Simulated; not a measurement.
**NbIr: from λ and ω_log to T_c — the program, plane waves and PAW**

Space group P4/mmm (No. 123), 2 atoms in the cell of the first input below: a = 2.839 Å, b = 2.839 Å, c = 3.861 Å, α = 90.00°, β = 90.00°, γ = 90.00°.

The structure is a measured one, not always of the ambient phase, relaxed without spin–orbit coupling to zero pressure (pressure 0.0 GPa with this functional, without spin–orbit coupling). Functional: PBEsol.

Input:

```yaml
crystal:
  lattice:
    - [2.8387157018, 0.0, 0.0]
    - [0.0, 2.8387157018, 0.0]
    - [0.0, 0.0, 3.8611092173]
  atoms:
    - { symbol: Nb, position: [0.5, 0.5, 0.5] }
    - { symbol: Ir, position: [0.0, 0.0, 0.0] }
basis:
  ecutwfc: 420
  ecutrho_ratio: 4
kpoints:
  mp_grid: { grid: [12, 12, 10] }
hamiltonian:
  xc: pbesol
scf:
  occupations: { method: methfessel_paxton, width: 0.2 }
output: {}
phonons:
  supercell: [2, 2, 2]
  qpath:
    path:
      - [[0.0, 0.0, 0.0], [0.0, 0.5, 0.0], [0.5, 0.5, 0.0], [0.0, 0.0, 0.0], [0.0, 0.0, 0.5], [0.0, 0.5, 0.5], [0.5, 0.5, 0.5], [0.0, 0.0, 0.5]]
      - [[0.0, 0.5, 0.0], [0.0, 0.5, 0.5]]
      - [[0.5, 0.5, 0.0], [0.5, 0.5, 0.5]]
    npoints: 6
  electrical_resistivity: { mesh: [24, 24, 20], temperatures: [50, 100, 200, 300, 500] }
  superconductivity: { mesh: [24, 24, 20], eliashberg_equations: false }
```

```bash
dft run input.yaml --threads 8 --pin off --max-ram 15360MiB --backend cpu --events-out ev --progress --plain --runs-dir out
```

Time: 67 s on 8 threads of AMD EPYC 9R45 96-Core Processor (Zen 5) (shared host), peak memory 3.2 GiB.

On the finest mesh λ = 0.5361, ω_log = 18.178 meV, N(E_F) = 0.794 states per eV, spin and cell. λ by mesh: 24×24×20 0.536, 12×12×10 0.541, 6×6×5 0.612.

Problem. What T_c does McMillan's formula in the Allen–Dynes form give for μ* = 0.10?

Solution. T_c = (ω_log/1.2) exp[−1.04(1+λ)/(λ − μ*(1+0.62λ))] = (210.95 K/1.2) × exp(−1.5975/0.4029) = 3.33 K. By mesh, finest first, the same formula gives 3.33, 3.43, 5.17 K.

```tsv
μ*	McMillan (K)	Allen–Dynes with strong-coupling factors (K)
0.08	4.26	4.37
0.10	3.33	3.41
0.12	2.52	2.57
0.13	2.15	2.20
0.14	1.82	1.86
0.16	1.25	1.27
0.20	0.47	0.48
```

Caveats: no spin-orbit coupling, which matters for these elements; small supercell, couplings not converged in it; with so small a supercell and a typed μ*, T_c can miss a measured one by a factor of two or more.

The numbers describe a phonon-mediated superconductor of weak to moderate coupling, with T_c of a few kelvin for customary values of μ*. T_c falls steadily as μ* rises, and by much more than in proportion, because the Coulomb term is subtracted from a modest λ in the denominator of an exponent. Raising μ* from 0.10 to 0.14 takes the McMillan value from 3.33 to 1.82 K. The strong-coupling factors barely matter, as expected when pairing is far from the regime where the shape of the phonon spectrum reshapes the gap.

The same exponential explains the mesh dependence: the drop from 5.17 to 3.43 K follows the fall in λ, with ω_log nearly unchanged according to the formula. The coarsest grid probably samples the Fermi surface too unevenly. Between the two finer grids the shift is smaller than that from a modest change in μ*.

The states at the Fermi level are presumably mostly hybridized Nb and Ir d states, but a total λ cannot show which vibrations carry the pairing.
